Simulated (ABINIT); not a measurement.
**SnS in ABINIT: the effect of functional**

Crystal: SnS.

```
Sn S
1.0
     0.00000    3.26514    3.26514
     3.26514    0.00000    3.26514
     3.26514    3.26514    0.00000
Sn S
1 1
Direct
  0.00000 0.00000 0.00000
  0.25000 0.25000 0.25000
```

Measurements of this composition are mostly on another form, of space group No. 62.

Alike in all runs:

* Program: ABINIT 10.8.3 (patched build)
* Task: band structure
* k mesh: 7 × 7 × 7
* Occupations: fermi-dirac, width 0.05 eV
* Spin: no spin polarisation

```csv
functional,potentials or basis,cutoff,gap on the mesh (eV)
LDA,JTH PAW LDA v2.0,599 eV,0.29
PBEsol,JTH PAW PBE v2.0,599 eV,0.32
r2SCAN,JTH PAW PBE v2.0,707 eV,0.46
TB-mBJ,JTH PAW LDA v2.0,707 eV,?
```

What does the run with functional TB-mBJ give?

gap on the mesh 1.14 eV.

Caveats: spin-orbit coupling is left out, which moves the levels of the heavy elements; the mesh misses the band edges, which the band path finds closer together; the constant c of TB-mBJ comes from the pseudo density here, which moves gaps by up to 0.3 eV between sets of potentials (some runs).

Runs at the PBE level aren't shown here.

Wall-clock times with 2 atoms in the input: LDA band structure, 1.7 min; PBEsol band structure, 1.7 min; r2SCAN band structure, 8.7 min; TB-mBJ band structure, 14 min. They ran on one thread of Intel Xeon Platinum 8488C (Sapphire Rapids). The times give a sense of scale, and aren't a controlled comparison. The hosts were shared with other jobs.
